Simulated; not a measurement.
# LaC2 (CaC2-type structure)

Method: PBE, scalar-relativistic; no spin polarisation; PAW, 420 eV, Γ-centred 12×12×12 mesh, 0.05 eV Gaussian smearing; PAW files: the program's generated set soft_2.

```
La C
1.0
    -1.97641    1.97641    3.28562
     1.97641   -1.97641    3.28562
     1.97641    1.97641   -3.28562
La C
1 2
Direct
  0.00000 0.00000 0.00000
  0.40145 0.40145 0.00000
  0.59855 0.59855 0.00000
```

The start was a prototype's sites filled with these elements; the Crystallography Open Database holds the compound in this structure.

```
Space group                                           : I4/mmm (No. 139)
Volume                                                : 17.11 Å³/atom
Band gap                                              : zero (metallic)
f electrons (orthogonalised atomic orbitals)          : La 0.23
Formation energy from the elements (0 K, uncorrected) : -0.16 eV/atom
Bulk modulus (Birch–Murnaghan)                        : 88 GPa
Pressure derivative B0′                               : 4.7
```

Estimate the density of states at the Fermi level at this level of theory (PBE).

0.34 states/(eV·atom).

With 19 valence electrons in the calculation's cell and no magnetic order, the bands, two electrons each, can't all be full or empty: band theory demands a metal. (Only strong correlation, outside this picture, could make a Mott insulator of it.)

**What was measured.** A cell as deposited of tetragonal LaC2 (space group I4/mmm), temperature not stated, from the Crystallography Open Database (1958), has a, c = 3.934, 6.572 Å and 16.95 Å³/atom.

**Comparison.** The computed cell (3.953, 6.571 Å, 17.11 Å³/atom) differs from the database's by +0.9 % in volume, about +0.3 % in length. PBE usually overestimates volumes by a few per cent. The static lattice also lacks zero-point motion and thermal expansion, roughly 0.8 to 2.1 % in volume at 300 K (room temperature assumed) by Grüneisen's rule, γ·3k_BT/(B0·V0) with γ of 1 to 2.5, so its own overestimate is larger than the figure.

No spin–orbit coupling, a notable omission for heavy elements. Spin polarisation wasn't tried.

Wall-clock times with 3 atoms in the input, where recorded: PBE fixed-volume relaxation (7 runs), 20 to 24 s each; PBE single point, 33 s. They ran on 2 threads of Intel Xeon Platinum 8175M (Skylake/Cascade Lake). Launch command: `dft run input.yaml --threads 2 --pin off --max-ram 3072MiB --backend cpu --events-out ev --progress --plain --runs-dir out`. Each time covers all that its run computed. The hosts were shared with other jobs. The program was a development build.
